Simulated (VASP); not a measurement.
Set up this calculation in VASP 6.6.1, as the native input.

| Quantity | Value |
| --- | --- |
| Task | single point |
| Functional | PBE |
| Potentials or basis | VASP PAW PBE potentials, release 64 (Zr_sv, S) |
| Cutoff | 520 eV |
| k mesh | 8 × 8 × 8 |
| Occupations | fermi-dirac, width 0.02 eV |
| Spin | no spin polarisation |
| Dipole correction | no |
| Further INCAR settings | ALGO = Fast; EDIFF = 1e-06; NBANDS = 16 |

The structure of ZrS lies in POSCAR:

```
ZrS
1.0
    0.0000000000      2.6132508380      2.6132508380
    2.6132508380      0.0000000000      2.6132508380
    2.6132508380      2.6132508380      0.0000000000
Zr S
1 1
Direct
    0.0000000000      0.0000000000      0.0000000000
    0.5000000000      0.5000000000      0.5000000000
```

The cell isn't the ideal one: cell and atoms relaxed from 1.0 times the given volume.

These files were run (other wordings do the same):

INCAR

```
PREC = Accurate ; ENCUT = 520
EDIFF = 1E-6 ; ISMEAR = -1
SIGMA = 0.02 ; LREAL = False
LASPH = True ; NELM = 100
ALGO = Fast ; ISIF = 2
LWAVE = False ; LCHARG = True
GGA = PE ; LELF = True
LVHAR = True ; NBANDS = 16
```

KPOINTS

```
Automatic mesh
0
Gamma
  8 8 8
```

Potentials or basis: VASP PAW PBE potentials, release 64 (Zr_sv, S).

Launch:

```console
$ cat potpaw_PBE.64/Zr_sv/POTCAR potpaw_PBE.64/S/POTCAR > POTCAR
$ mpirun -np 1 vasp_std > vasp.out
```

It gave:

```yaml
Pressure: 0.0 GPa
Band_gap_on_the_k_mesh: none (metal or under the smearing width)
```

Run time: 26 s on 1 thread of AMD EPYC 7R13 Processor (Zen 3) (shared host), peak memory 0.13 GiB.
